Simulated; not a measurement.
SrGaGeH, DFT, PBEsol, PAW with the program's default frozen-core files, scalar-relativistic, on 1 thread of AMD EPYC 9R45 96-Core Processor (Zen 5) (shared host).

Command: `dft run input.yaml --threads 1 --pin off --max-ram 3072MiB --backend cpu --events-out ev --progress --plain --runs-dir out`

```yaml
crystal:
  lattice:
    - [4.214042082, 0.0, 0.0]
    - [-2.107021041, 3.6494674956, 0.0]
    - [0.0, 0.0, 4.98667004]
  atoms:
    - { symbol: Sr, position: [0.3333333333, 0.6666666667, 0.00124658] }
    - { symbol: Ga, position: [0.6666666667, 0.3333333333, 0.6098062255] }
    - { symbol: Ge, position: [0.0, 0.0, 0.44114638] }
    - { symbol: H, position: [0.6666666667, 0.3333333333, 0.8534038245] }
kpoints:
  mp_grid: { grid: [5, 5, 4] }
scf:
  occupations: { method: fermi_dirac, width: 0.03 }
hamiltonian:
  xc: pbesol
  pseudopotentials: { kind: paw }
output:
  forces: true
  stress: true
  eigenvalues: true
  efg: { contact_densities: true }
  populations: true
  write_density: true
  write_potential: true
  elf: true
  volumetric_format: npy
```

Problem. How large is the problem that the program sets up?

Solution. 17 irreducible k-points, 1475 plane waves at Γ, 23 bands.

Problem. About how long does it take, and how much memory?

Solution. 3.1 s of wall time for 7 SCF iterations, with a peak of 0.5 GiB. Times on shared machines scatter by tens of per cent.
